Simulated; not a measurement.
# HfTc, space group Pm-3m: the levels without and with spin-orbit coupling

With the DFT code, driven from Python.

Input file `hftc.xyz`:
```text
2
Lattice="3.27 0.0 0.0 0.0 3.27 0.0 0.0 0.0 3.27" Properties=species:S:1:pos:R:3 pbc="T T T"
Hf    0.00000000    0.00000000    0.00000000
Tc    1.63500000    1.63500000    1.63500000
```

The cells in order, each with its output:

**Cell 1**
```python
import dft as az
```

**Cell 2**
```python
crystal = az.Crystal.from_extxyz("hftc.xyz")
```

**Cell 3**
```python
setup = (
    crystal.calculation()
    .functional("lda")
    .basis(650)
    .kpoints(10, center="gamma")
    .occupations("gaussian")
    .band_table()
)
for label, variant in (("scalar-relativistic", setup), ("spin-orbit", setup.spin(soc=True))):
    summary = variant.run(threads=1, pin="off").report
    zero = summary["band_edges_ev"][0] if summary.get("band_edges_ev") else summary["fermi_energy_ev"]
    near = [round(e - zero, 3) for e in summary["eigenvalues_ev"][0] if abs(e - zero) < 4]
    print(label)
    print("  band edges (eV):", [round(e, 3) for e in summary.get("band_edges_ev") or []] or "none reported")
    print("  levels at k =", summary["kpoints_frac"][0], "within 4 eV of the zero:", near)
```
Output:
```text
scalar-relativistic
  band edges (eV): none reported
  levels at k = [0.0, 0.0, 0.0] within 4 eV of the zero: [-3.857, -3.857, -0.241, -0.241, -0.241, 3.262, 3.262]
spin-orbit
  band edges (eV): none reported
  levels at k = [0.0, 0.0, 0.0] within 4 eV of the zero: [-3.863, -3.863, -3.863, -3.863, -0.32, -0.32, -0.32, -0.32, -0.117, -0.117, 3.269, 3.269, 3.269, 3.269]
```

Reading the output:
- The computed bands are complete only to about 2.7 eV above the Fermi level.
- The structure is a deposited one; some such entries were measured under pressure or heat, so a shift against it needn't be the functional's error alone.
- Levels are Kohn-Sham eigenvalues on this mesh.
- With spin-orbit coupling each level holds one electron and, with inversion or at time-reversal points, comes in pairs; a window in energy can cut a split set.
- Hardware and time: 29 s on 1 thread of Arm Neoverse V2, with other jobs on the host, peak memory 0.7 GiB.
